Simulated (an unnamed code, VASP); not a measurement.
**One calculation of MgZnO2, two programs**

```
Mg Zn O
1.0
     3.45502    0.00000    0.00000
    -1.72751    2.99213    0.00000
     0.00000    0.00000    4.97558
Mg Zn O
1 1 2
Direct
  0.33333 0.66667 0.50604
  0.66667 0.33333 0.98631
  0.33333 0.66667 0.87843
  0.66667 0.33333 0.40122
```

Alike in both runs: task single point; functional PBE; k mesh 9 × 9 × 6; occupations gaussian, width 0.02 eV; no spin polarisation.

|  | VASP | unnamed code |
| --- | --- | --- |
| version | VASP 6.6.1 | unnamed code |
| potentials or method | VASP PAW PBE potentials, release 64 (Mg, Zn, O) | scalar-relativistic, plane waves, PAW |
| plane-wave cutoff (eV) | 520 | 420 |
| valence electrons in the cell | 26 | 34 |

|  | VASP | unnamed code | unnamed code less VASP |
| --- | --- | --- | --- |
| gap on the k mesh at the Fermi level (eV) | 1.71 | 1.73 | +0.015 |
| least direct gap on the mesh (eV) | 1.71 | 1.73 | +0.015 |
| pressure (GPa) | -4.4 | -4.6 | -0.14 |
| largest component of the traceless stress (GPa) | 10.10 | 9.95 | -0.148 |
| rms of the force components (eV/Å) | 0.775 | 0.778 | +0.0023 |

Atom by atom the forces differ by 0.017 eV/Å (rms over components). The two sets of potentials don't hold the same shells in valence.

Caveats: forces of over 1 eV/Å show positions far from the minimum, so gaps and moduli don't describe the material at rest.

Run times:

- unnamed code: 6.3 s of wall time on 1 thread (processor not recorded), started by `dft run input.yaml --threads 1 --pin off --max-ram 1331MiB --backend cpu --events-out ev --progress --plain --runs-dir out`.

Each time is that of a single run on a shared host, so it is rough. A run may also have computed things that aren't shown. The unnamed code was a development build.
